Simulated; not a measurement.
**LiPt: what symmetry allows forces and stress to be**

```yaml
crystal:
  lattice:
    - [2.72173, 0.00000, 0.00000]
    - [-1.36086, 2.31354, -0.00954]
    - [0.00000, -0.01707, 4.18729]
  atoms:
    - { symbol: Li, position: [0.97066, 0.94131, 0.51354] }
    - { symbol: Pt, position: [0.69601, 0.39202, 0.98646] }
```

Level of theory: DFT PBEsol, scalar-relativistic, plane waves, PAW.

Settings: cutoff 420 eV, Γ-centred mesh 16×16×10 on the computed 2-atom cell, Gaussian smearing of 0.10 eV; no spin polarisation.

This distorted cell has space group Cm, with 2 operations.

Question: Without a calculation: in which directions can each atom feel a force?

Answer: A force must be left unchanged by every operation that keeps its atom in place, so it lies in the space that those operations leave fixed. Atoms that the group maps onto each other feel forces of one size.
```csv
atom,site symmetry,operations at the site,equivalent to atom,allowed force (Cartesian)
Li1,m,2,1,"in the plane normal to (1.00, 0.00, 0.00)"
Pt2,m,2,2,"in the plane normal to (1.00, 0.00, 0.00)"
```

That leaves 4 independent force components of 6, tied by 2 conditions that the forces sum to zero, so 2 remain. A relaxation in this cell that keeps the symmetry moves the atoms in these directions alone.

Question: And the stress tensor?

Answer: It must be invariant under the point group, which leaves 4 independent components: xz, xy vanish.

Question: Do the computed values obey this?

Answer: Yes. Forces (eV/Å):
```
Li1  0.000  0.415 -0.615
Pt2  0.000 -0.415  0.614
```

Stress (GPa, compression positive, xx yy zz yz xz xy): 0.45 9.81 4.44 -1.31 0.00 0.00. The program imposes the same operations on density, forces and stress, so this confirms the analysis and is no independent test of the calculation.

Spin–orbit coupling is left out, which can shift energies with elements as heavy as these.

Cost: the PBEsol single point behind this (2 atoms in its input) took 26 s (wall time) on one thread (processor not recorded). Command: `dft run input.yaml --threads 1 --pin off --max-ram 1331MiB --backend cpu --events-out ev --progress --plain --runs-dir out`. The program was a development build.
